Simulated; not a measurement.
## GeS2 — field gradients at the nuclei

The cell is an entry of the Crystallography Open Database (COD), its atoms then relaxed with PBE in this cell.

Space group Fdd2 (No. 43); a = 11.6600, b = 22.3400, c = 6.8600 Å.

| site | Wyckoff | site symmetry | x | y | z |
| --- | --- | --- | --- | --- | --- |
| Ge1 | 8a | ..2 | 0.0000 | 0.0000 | 0.9940 |
| Ge3 | 16b | 1 | 0.6230 | 0.8611 | 0.5126 |
| S7 | 16b | 1 | 0.5470 | 0.4246 | 0.7935 |
| S11 | 16b | 1 | 0.6629 | 0.5186 | 0.1576 |
| S15 | 16b | 1 | 0.5586 | 0.3718 | 0.3173 |

One atom of each set is listed; the run and its k-mesh use a cell of 18 atoms with edges of 11.68, 6.76, 12.60 Å.

The numbers come from a DFT calculation (PBE, plane waves and PAW, scalar-relativistic, 420 eV cutoff, Γ-centred 6×6×6 k-points, Fermi–Dirac smearing 0.02 eV).

C_Q = eQV_zz/h, which is 24.18 MHz for Q = 1 b and V_zz = 10²¹ V/m²; η = (V_xx − V_yy)/V_zz.

⁷³Ge: I = 9/2, Q = -196.0 mb; 33S: I = 3/2, Q = -69.40 mb. Q values from Pyykkö, Mol. Phys. 116, 1328 (2018).

```tsv
site	atoms	first shell	V_zz (10²¹ V/m²)	η	C_Q (MHz)
Ge1	2	4 S at 2.24–2.25 Å	-2.23	0.04	10.6
Ge3	4	4 S at 2.23–2.25 Å	-1.51	0.24	7.18
S7	4	2 Ge at 2.24–2.25 Å, angle 99°	-18.94	0.41	31.8
S11	4	2 Ge at 2.23–2.25 Å, angle 100°	-20.2	0.42	34.0
S15	4	2 Ge at 2.23 Å, angle 101°	-19.29	0.36	32.4
```

At S7, S11 and S15 V_zz stands upright on the plane of its two bonds (within 4°) in each case.

The database positions were far from equilibrium, so the relaxed structure may not be the compound's real one.

Time and hardware: the run behind this (18 atoms in its input) took 3.2 min (wall time) on 4 threads of Intel Xeon Platinum 8488C (Sapphire Rapids), with a peak memory of 2.6 GiB. The command was `dft run input.yaml --threads 4 --pin off --max-ram 8192MiB --backend cpu --events-out ev --progress --plain --runs-dir out`. The host was shared, so the time is rough. The program was a development build.
